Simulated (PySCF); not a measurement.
Si under changes of volume

One of the cells (20.165 Å³/atom); the others are scaled copies at fixed shape and fractional positions:

```
Si
1.0
     0.00000    2.72185    2.72185
     2.72185    0.00000    2.72185
     2.72185    2.72185    0.00000
Si
2
Direct
  0.50000 0.50000 0.50000
  0.75000 0.75000 0.75000
```

- Program: PySCF 2.14.0
- Functional: PBEsol
- Potentials or basis: DZVP-MOLOPT-SR/GTH-PBE (potentials made for PBE)
- k mesh: 8 × 8 × 8
- Occupations: fermi-dirac, width 0.05 eV
- Spin: no spin polarisation

```tsv
volume (Å³/atom)	energy over the lowest point (meV/atom)	gap on the mesh (eV)
18.955	26.96	0.45
19.358	?	?
19.761	3.55	0.52
20.165	0.00	0.56
20.568	1.19	0.59
20.971	6.66	0.62
21.375	15.97	0.64
```

Q: What does the run at 19.358 Å³/atom give?

A: Energy over the lowest point 12.35 meV/atom; gap on the mesh 0.49 eV.

Worked out: A Birch-Murnaghan fit of order 3 (a polynomial in V^(-2/3)) to the other rows has its minimum at 20.26 Å³/atom with B0 = V·E''(V) = 92 GPa and B' = 4.2. It gives 12.34 meV/atom at 19.358 Å³/atom, against the run's 12.35. A straight line through the other rows of the gap, of slope 1.61 eV per unit of ln V, gives 0.49 eV, against the run's 0.49.

Energies are extrapolated to zero smearing.

Caveats: the potentials were made for another functional, which shifts forces and pressure; the basis of atomic orbitals isn't converged, which shifts pressures, moduli and gaps.

A mesh can miss the band edges.

Cost: 7 timed runs behind this (inputs of 2 atoms) took 2.9 to 3.2 min of wall time each (median 3 min), on 2 threads of AMD EPYC (Zen 3). The hosts were shared with other jobs, which can slow a run.
